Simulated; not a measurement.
# TiAl2: convergence and cost

An exercise on one series of results from a longer session: the logs are not shown, and one member is left open.

Method: DFT PBEsol, scalar-relativistic, plane waves, PAW for the base; runs at other levels say so in their headings and inputs.

1 further run of the same task is left out (set aside as unsound or not needed).

## The starting structure

It takes space group Cmmm (No. 65, orthorhombic). Conventional cell: a = 3.959 Å, b = 12.094 Å, c = 4.032 Å, α = 90.00°, β = 90.00°, γ = 90.00°. Ti (site symmetry m2m) has 10 Al at 2.68 to 2.92 Å in its first shell of neighbours. Around Al (site symmetry mmm) lie 4 Ti at 2.68 Å and 8 Al at 2.83 to 2.93 Å. Around Al (site symmetry m2m) lie 6 Al at 2.67 to 2.93 Å and 6 Ti at 2.84 to 2.92 Å. Around Al (site symmetry mmm) lie 4 Ti at 2.70 Å and 8 Al at 2.83 to 2.91 Å.

As a file:

```cif
data_structure
_symmetry_space_group_name_H-M 'Cmmm'
_symmetry_Int_Tables_number 65
_cell_length_a 3.9591
_cell_length_b 12.0944
_cell_length_c 4.0315
_cell_angle_alpha 90.000
_cell_angle_beta 90.000
_cell_angle_gamma 90.000
_cell_volume 193.04
loop_
_atom_site_label
_atom_site_type_symbol
_atom_site_symmetry_multiplicity
_atom_site_Wyckoff_symbol
_atom_site_fract_x
_atom_site_fract_y
_atom_site_fract_z
_atom_site_occupancy
Ti1 Ti 4 i 0.50000 0.85100 0.00000 1
Al1 Al 2 a 0.00000 0.00000 0.00000 1
Al2 Al 4 j 0.50000 0.67600 0.50000 1
Al3 Al 2 c 0.50000 0.00000 0.50000 1
```

The structure comes from the Crystallography Open Database; it is used as listed.

## The base run, which the others are set against

File input.yaml:

```yaml
crystal:
  lattice:
    - [1.97955, -6.0472, 0.0]
    - [1.97955, 6.0472, 0.0]
    - [0.0, 0.0, 4.0315]
  atoms:
    - { symbol: Ti, position: [0.649, 0.351, 0.0] }
    - { symbol: Ti, position: [0.351, 0.649, 0.0] }
    - { symbol: Al, position: [0.0, 0.0, 0.0] }
    - { symbol: Al, position: [0.824, 0.176, 0.5] }
    - { symbol: Al, position: [0.176, 0.824, 0.5] }
    - { symbol: Al, position: [0.5, 0.5, 0.5] }
basis:
  ecutwfc: 420
kpoints:
  mp_grid: { grid: [10, 10, 10] }
hamiltonian:
  xc: pbesol
scf:
  occupations: { method: gaussian, width: 0.1 }
output:
  forces: true
  stress: true
  eigenvalues: true
  populations: true
```

Its results, from an earlier run: -1174.7459 eV/atom at zero smearing, pressure -2.81 GPa, largest force 0.859 eV/Å, no gap on the mesh, in 6 SCF cycles and 14 s.

Set-up of the first run:

File input.yaml:

```yaml
crystal:
  lattice:
    - [1.97955, -6.0472, 0.0]
    - [1.97955, 6.0472, 0.0]
    - [0.0, 0.0, 4.0315]
  atoms:
    - { symbol: Ti, position: [0.649, 0.351, 0.0] }
    - { symbol: Ti, position: [0.351, 0.649, 0.0] }
    - { symbol: Al, position: [0.0, 0.0, 0.0] }
    - { symbol: Al, position: [0.824, 0.176, 0.5] }
    - { symbol: Al, position: [0.176, 0.824, 0.5] }
    - { symbol: Al, position: [0.5, 0.5, 0.5] }
basis:
  ecutwfc: 420
kpoints:
  mp_grid: { grid: [10, 10, 10] }
hamiltonian:
  xc: lda
scf:
  occupations: { method: gaussian, width: 0.1 }
output:
  forces: true
  stress: true
  eigenvalues: true
```

Launch:

```sh
$ dft run input.yaml --threads 1 --pin off --max-ram 2560MiB --backend cpu --events-out ev --progress --plain --runs-dir out
```

Steps of the session up to this table: Functional: LDA; Functional set to PBE; Functional set to r2SCAN.

One table of the session follows, with a row left open; its other results are not shown here.

```
functional  pressure (GPa)  largest force (eV/Å)
    PBEsol            -2.8                 0.859
       LDA               ?                     ?
       PBE            -0.1                 0.887
    r2SCAN            -1.8                 0.968
```

Estimate the missing values for LDA.

As computed: pressure (GPa): -5.9; largest force (eV/Å): 0.765. In the column «pressure (GPa)» it is the lowest.

To keep in mind: The listed cell is far from this method's equilibrium (-2.8 GPa, forces up to 0.86 eV/Å), so its values are not those of the relaxed crystal.

Wall times with 6 atoms in the input, where recorded: LDA single point, 11 s; PBE single point, 11 s; PBEsol single point, 14 s; r2SCAN single point, 23 s. They ran on one thread of Intel Xeon 6975P-C (Granite Rapids). The times give a sense of scale, and aren't a controlled comparison. The hosts were shared, so the times are rough. The program was a development build.
